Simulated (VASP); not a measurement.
# YN: G0W0 on PBE

YN, Fm-3m (no. 225), 2 atoms in the cell. PBE, GW; PAW potentials Y_sv_GW, N_GW (PBE set).

GW scheme: G0W0; Iterations: 1; Orbital cutoff (eV): 450; Response cutoff (eV): 300; Frequency points: 96; Procedure: three steps, all bands.

## Input

INCAR.step1:
```
PREC = Accurate ; ENCUT = 450
ISMEAR = 0 ; SIGMA = 0.05
LASPH = True ; LREAL = False
GGA = PE ; ALGO = Normal
EDIFF = 1E-8 ; NELM = 150
LWAVE = True ; LCHARG = False
KPAR = 4
```

INCAR.step2, as INCAR.step1 but for:
```
- ALGO = Normal
- NELM = 150
+ ALGO = Exact
+ NELM = 1
+ ISTART = 1
+ NBANDS = 620
+ LOPTICS = True
```

INCAR.step3:
```
PREC = Accurate ; ENCUT = 450
ISMEAR = 0 ; SIGMA = 0.05
LASPH = True ; LREAL = False
GGA = PE ; ALGO = EVGW0
NBANDS = 620 ; NBANDSGW = 12
ENCUTGW = 300 ; NOMEGA = 96
PRECFOCK = Fast ; ISTART = 1
LWAVE = False ; LCHARG = False
NELMGW = 1 ; OMEGAMAX = 20
KPAR = 4
```

KPOINTS:
```
k-points
0
Gamma
  3 3 3
```

POSCAR:
```
YN
1.0
    0.0000000000      2.4385000000      2.4385000000
    2.4385000000      0.0000000000      2.4385000000
    2.4385000000      2.4385000000      0.0000000000
Y N
1 1
Direct
    0.0000000000      0.0000000000      0.0000000000
    0.5000000000      0.5000000000      0.5000000000
```

Commands (each step's output is kept before the next begins):
```
cat potpaw_PBE.64/Y_sv_GW/POTCAR potpaw_PBE.64/N_GW/POTCAR > POTCAR
cp INCAR.step1 INCAR
mpirun -np 4 vasp_std > vasp.out
cp INCAR.step2 INCAR
mpirun -np 4 vasp_std > vasp.out
cp INCAR.step3 INCAR
mpirun -np 4 vasp_std > vasp.out
```

## Result

- Quasiparticle gap on the mesh (eV): 1.02
- Gap of the starting point on the mesh (eV): 0.52
- Quasiparticle gap at the zone centre (eV): 3.66
- Starting gap at the zone centre (eV): 2.96
- Correction of the gap between the band edges on the mesh (eV): 0.50
- Shift of the valence top (eV): -0.50
- Shift of the conduction bottom (eV): 0.00
- Z of the valence top at the zone centre: 0.71

Levels near the gap:

| k point | band | start (eV) | quasiparticle (eV) |
|---|---|---|---|
| 0 0 0 | 5 | -5.07 | -6.00 |
| 0 0 0 | 6 | 7.85 | 7.36 |
| 0 0 0 | 7 | 7.85 | 7.36 |
| 0 0 0 | 8 | 7.85 | 7.36 |
| 0 0 0 | 9 | 10.81 | 11.02 |
| 0 0 0 | 10 | 10.81 | 11.02 |
| 0 0 0 | 11 | 10.81 | 11.02 |
| 0 0 0 | 12 | 11.99 | 12.00 |
| 0.3333 0.3333 0 | 5 | -4.37 | -5.43 |
| 0.3333 0.3333 0 | 6 | 5.35 | 4.74 |
| 0.3333 0.3333 0 | 7 | 7.34 | 6.80 |
| 0.3333 0.3333 0 | 8 | 7.34 | 6.80 |
| 0.3333 0.3333 0 | 9 | 8.38 | 8.38 |
| 0.3333 0.3333 0 | 10 | 14.04 | 14.45 |
| 0.3333 0.3333 0 | 11 | 14.08 | 14.28 |
| 0.3333 0.3333 0 | 12 | 14.75 | 15.11 |

Limits: the gaps are those between levels on the mesh, so a band edge that lies off it isn't seen; an odd mesh misses the points of the zone boundary, where band edges often lie.

VASP 6.6.1 took 51 s on 4 cores (Intel Xeon Platinum 8488C (Sapphire Rapids)), a shared host.
